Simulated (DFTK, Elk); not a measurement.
Given: the input of a run of Elk 11.2.3 (patched build) on WS2 (Tungstenite). 

File elk.in:

```
tasks
  0
  33
  43
  53

xctype
  22

rgkmax
  10.0

gmaxvr
  20.0

lmaxapw
  10

lmaxo
  10

nrmtscf
  1.5

nxlo
  2

lorbcnd
  .true.

nempty
  8

epspot
  1e-06

epsengy
  1e-05

maxscl
  120

stype
  3

swidth
  0.001837466

tforce
  .true.

plot3d
  0 0 0
  1 0 0
  0 1 0
  0 0 1
  16 16 63

tshift
  .false.

sppath
  './'

avec
  6.00932907631 0.00000000000 0.00000000000
  -3.00466453815 5.20423163972 0.00000000000
  0.00000000000 0.00000000000 23.62157655782

atoms
  2
  'W.in'
  2
  0.6666666667 0.3333333333 0.7500000000   0.000 0.000 0.000
  0.3333333333 0.6666666667 0.2500000000   0.000 0.000 0.000
  'S.in'
  4
  0.6666666667 0.3333333333 0.3750000000   0.000 0.000 0.000
  0.3333333333 0.6666666667 0.8750000000   0.000 0.000 0.000
  0.6666666667 0.3333333333 0.1250000000   0.000 0.000 0.000
  0.3333333333 0.6666666667 0.6250000000   0.000 0.000 0.000

ngridk
  10 10 3
```

The input W.in:

```
 'W'                                        : spsymb
 'tungsten'                                 : spname
  -74.0000                                  : spzn
   335119.8193                              : spmass
  0.232495E-06    2.3900    42.8814    700    : rminsp, rmt, rmaxsp, nrmt
  22                                        : nstsp
   1   0   1   2.00000  T                   : nsp, lsp, ksp, occsp, spcore
   2   0   1   2.00000  T
   2   1   1   2.00000  T
   2   1   2   4.00000  T
   3   0   1   2.00000  T
   3   1   1   2.00000  T
   3   1   2   4.00000  T
   3   2   2   4.00000  T
   3   2   3   6.00000  T
   4   0   1   2.00000  T
   4   1   1   2.00000  T
   4   1   2   4.00000  T
   4   2   2   4.00000  T
   4   2   3   6.00000  T
   4   3   3   6.00000  F
   4   3   4   8.00000  F
   5   0   1   2.00000  F
   5   1   1   2.00000  F
   5   1   2   4.00000  F
   5   2   2   3.00000  F
   5   2   3   1.00000  F
   6   0   1   2.00000  F
   1                                        : apword
    0.1500   0  F                           : apwe0, apwdm, apwve
   0                                        : nlx
   8                                        : nlorb
   0   2                                    : lorbl, lorbord
    0.1500   0  F                           : lorbe0, lorbdm, lorbve
    0.1500   1  F
   1   2                                    : lorbl, lorbord
    0.1500   0  F                           : lorbe0, lorbdm, lorbve
    0.1500   1  F
   2   2                                    : lorbl, lorbord
    0.1500   0  F                           : lorbe0, lorbdm, lorbve
    0.1500   1  F
   3   2                                    : lorbl, lorbord
    0.1500   0  F                           : lorbe0, lorbdm, lorbve
    0.1500   1  F
   3   2                                    : lorbl, lorbord
    0.1500   0  F                           : lorbe0, lorbdm, lorbve
   -1.1774   0  T
   0   2                                    : lorbl, lorbord
    0.1500   0  F                           : lorbe0, lorbdm, lorbve
   -2.8962   0  T
   1   2                                    : lorbl, lorbord
    0.1500   0  F                           : lorbe0, lorbdm, lorbve
   -1.4828   0  T
   2   2                                    : lorbl, lorbord
    0.1500   0  F                           : lorbe0, lorbdm, lorbve
   -0.1560   0  T
```

S.in

```
 'S'                                        : spsymb
 'sulphur'                                  : spname
  -16.0000                                  : spzn
   58450.91931                              : spmass
  0.500000E-06    1.8700    35.5775    400    : rminsp, rmt, rmaxsp, nrmt
   7                                        : nstsp
   1   0   1   2.00000  T                   : nsp, lsp, ksp, occsp, spcore
   2   0   1   2.00000  T
   2   1   1   2.00000  T
   2   1   2   4.00000  T
   3   0   1   2.00000  F
   3   1   1   2.00000  F
   3   1   2   2.00000  F
   1                                        : apword
    0.1500   0  F                           : apwe0, apwdm, apwve
   0                                        : nlx
  4    : nlorb
   0   2                                    : lorbl, lorbord
    0.1500   0  F                           : lorbe0, lorbdm, lorbve
    0.1500   1  F
   1   2                                    : lorbl, lorbord
    0.1500   0  F                           : lorbe0, lorbdm, lorbve
    0.1500   1  F
   0   2                                    : lorbl, lorbord
    0.1500   0  F                           : lorbe0, lorbdm, lorbve
   -0.6346   0  T
   2   2
    0.3000   0  F
    0.3000   1  F
```

Potentials or basis: APW+lo converged.

The run is started by

```bash
$ OMP_NUM_THREADS=8 elk
```

Problem. Translate it to DFTK 0.8.2. Potentials or basis there: PseudoDojo SR PBEsol 0.4.1 standard (PBEsol), cutoff 1007 eV.

Solution. As run (cutoffs and basis follow the program's own potentials, and thresholds, step limits or extra output files can differ):

File run.jl:

```julia
using DFTK
using PseudoPotentialData
using Unitful, UnitfulAtomic
using LinearAlgebra, Printf
include("save.jl")
disable_threading()

# lattice vectors are the columns
lattice = austrip(1u"Å") * [          3.18          -1.59            0.0;
                      0.0    2.753960784            0.0;
                      0.0            0.0           12.5]
symbols   = [:W, :W, :S, :S, :S, :S]
positions = [[0.6666666667, 0.3333333333, 0.75],
             [0.3333333333, 0.6666666667, 0.25],
             [0.6666666667, 0.3333333333, 0.375],
             [0.3333333333, 0.6666666667, 0.875],
             [0.6666666667, 0.3333333333, 0.125],
             [0.3333333333, 0.6666666667, 0.625]]
pseudopotentials = PseudoFamily("dojo.nc.sr.pbesol.v0_4_1.standard.upf")
elements = Dict(s => ElementPsp(s, pseudopotentials) for s in unique(symbols))
atoms    = [elements[s] for s in symbols]

build_model(lattice, positions; symmetries=true) =
    model_DFT(lattice, atoms, positions;
              functionals=PBEsol(),
              temperature=austrip(0.05u"eV"),
              smearing=Smearing.FermiDirac(),
              symmetries)
Ecut  = 37.0  # hartree
kgrid = [10, 10, 3]
tol   = 1e-6
to_GPa = ustrip(uconvert(u"GPa", 1u"hartree/bohr^3"))

model = build_model(lattice, positions)
basis = PlaneWaveBasis(model; Ecut, kgrid)
display(basis)
scfres = self_consistent_field(basis;
                               tol,
                               nbandsalg=AdaptiveBands(model; n_bands_converge=33))
display(scfres.energies)
@printf "Fermi level: %.6f eV\n" ustrip(auconvert(u"eV", something(scfres.εF, NaN)))
forces = compute_forces_cart(scfres)
println("Forces (eV/Å)")
for (s, f) in zip(symbols, forces)
    @printf "%-3s %12.6f %12.6f %12.6f\n" s ustrip.(auconvert.(u"eV/Å", f))...
end
stress = compute_stresses_cart(scfres)
println("Stress (GPa)")
display(round.(stress * to_GPa; digits=4))
println("Levels at the first k-point (eV): ", round.(ustrip.(auconvert.(u"eV", scfres.eigenvalues[1][1:scfres.n_bands_converge])); digits=4))
save_scf!(scfres; forces, stress)
```

Potentials or basis: dojo.nc.sr.pbesol.v0_4_1.standard.upf (PBEsol).

Run with:

```bash
$ julia --threads=1 run.jl  # save.jl only writes the numbers to a file and isn't shown; printed stress counts tension as positive
```

Both were run:

|  | Elk | DFTK |
| --- | --- | --- |
| Largest force | 0.133 eV/Å | 0.151 eV/Å |

Wall time with 6 atoms in the input: PBEsol single point in Elk, 19 min on 8 threads of Intel Xeon at 2.5 GHz (Skylake/Cascade Lake). Time covers all that its run computed. The hosts were shared, so the times are rough.
